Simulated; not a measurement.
Set up this calculation, as the native input.

```
Task                : single point
Functional          : PBEsol
Potentials or basis : built-in PAW
Cutoff              : 420 eV (not typed: the program's choice for these potentials)
k mesh              : 9 × 9 × 3
Occupations         : fermi-dirac, width 0.05 eV
Spin                : no spin polarisation
```

Crystal: Nb2AsC.

```
Nb As C
1.0
     3.35724    0.00000    0.00000
    -1.67862    2.90746    0.00000
     0.00000    0.00000   11.93196
Nb As C
4 2 2
Direct
  0.33333 0.66667 0.09467
  0.66667 0.33333 0.59467
  0.66667 0.33333 0.90533
  0.33333 0.66667 0.40533
  0.33333 0.66667 0.75000
  0.66667 0.33333 0.25000
  0.00000 0.00000 0.00000
  0.00000 0.00000 0.50000
```

The cell comes from a database or a generator and needn't be the stable form of this composition.

These files were run (other wordings do the same):

input.yaml

```yaml
crystal:
  lattice:
    - [3.3572416771, 0.0, 0.0]
    - [-1.6786208385, 2.907456579, 0.0]
    - [0.0, 0.0, 11.93195637]
  atoms:
    - { symbol: Nb, position: [0.3333333333, 0.6666666667, 0.09466616] }
    - { symbol: Nb, position: [0.6666666667, 0.3333333333, 0.59466616] }
    - { symbol: Nb, position: [0.6666666667, 0.3333333333, 0.90533384] }
    - { symbol: Nb, position: [0.3333333333, 0.6666666667, 0.40533384] }
    - { symbol: As, position: [0.3333333333, 0.6666666667, 0.75] }
    - { symbol: As, position: [0.6666666667, 0.3333333333, 0.25] }
    - { symbol: C, position: [0.0, 0.0, 0.0] }
    - { symbol: C, position: [0.0, 0.0, 0.5] }
hamiltonian:
  xc: pbesol
  pseudopotentials: { kind: paw }
kpoints:
  mp_grid: { grid: [9, 9, 3] }
scf:
  occupations: { method: fermi_dirac, width: 0.05 }
output:
  forces: true
  stress: true
  eigenvalues: true
```

Potentials or basis: built-in PAW.

Command:

```console
$ dft run input.yaml --threads 4 --pin off --max-ram 11264MiB --backend cpu --events-out ev --progress --plain --runs-dir out
```

It gave:

- Pressure: -7.9 GPa
- Largest force: 0.357 eV/Å
- Band gap on the k mesh: none (metal or under the smearing width)

Caveat: the PAW data sets come from PBE, with cores solved anew for the run's functional, which leaves a small shift of forces and pressure.

It took 2.7 s on 4 threads of Arm Neoverse V2, with other jobs on the host, peak memory 0.53 GiB.
